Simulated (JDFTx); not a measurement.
# Pa in JDFTx: convergence with energy threshold

Crystal: Pa.

```
Pa
1.0
    -1.97073    1.96568    1.64396
     1.94884   -1.93867    1.58468
     1.98974    1.95768   -1.61122
Pa
1
Direct
  0.98729 0.99508 0.01827
```

The cell isn't the ideal one: cell strained at random at fixed volume.

```yaml
Program: JDFTx 1.7.0 (patched build)
Task: convergence study
Functional: RPBE
Potentials_or_basis: unnamed-code-NC-SR-PBE
Cutoff: 1143 eV
Density_cutoff: 4572 eV
k_mesh: 7 × 7 × 7
Occupations: fermi-dirac, width 0.05 eV
Spin: no spin polarisation
```

These are the settings of the first run; the series varies energy threshold, with any setting tied to it.

Hardware: 1 thread of Intel(R) Xeon(R) 6975P-C (Granite Rapids) (shared host).

```csv
energy threshold,"energy less the tightest run, at zero smearing (meV/atom)",pressure (GPa),SCF cycles,CPU time (s),peak memory (GiB)
0.001 Ha,1.48,-0.59,4,91,0.34
0.0001 Ha,0.99,0.90,5,96,0.35
1e-05 Ha,0.34,0.29,8,110,0.34
1e-06 Ha,0.04,1.59,14,150,0.34
1e-07 Ha,0.00,0.05,30,240,0.35
1e-08 Ha,0.00,0.04,31,250,0.34
1e-10 Ha,0.00,0.02,41,310,0.35
```

Against the tightest run, the energy stays within 1 meV/atom from 0.0001 Ha on; the pressure stays within 0.1 GPa from 1e-07 Ha on. The tightest run that finished is the yardstick and may itself not be fully converged.

Caveat, for the tightest run too: the k mesh is coarse (spacing up to 0.36 Å⁻¹), so the values aren't converged; the potentials were made for another functional, which shifts forces and pressure.
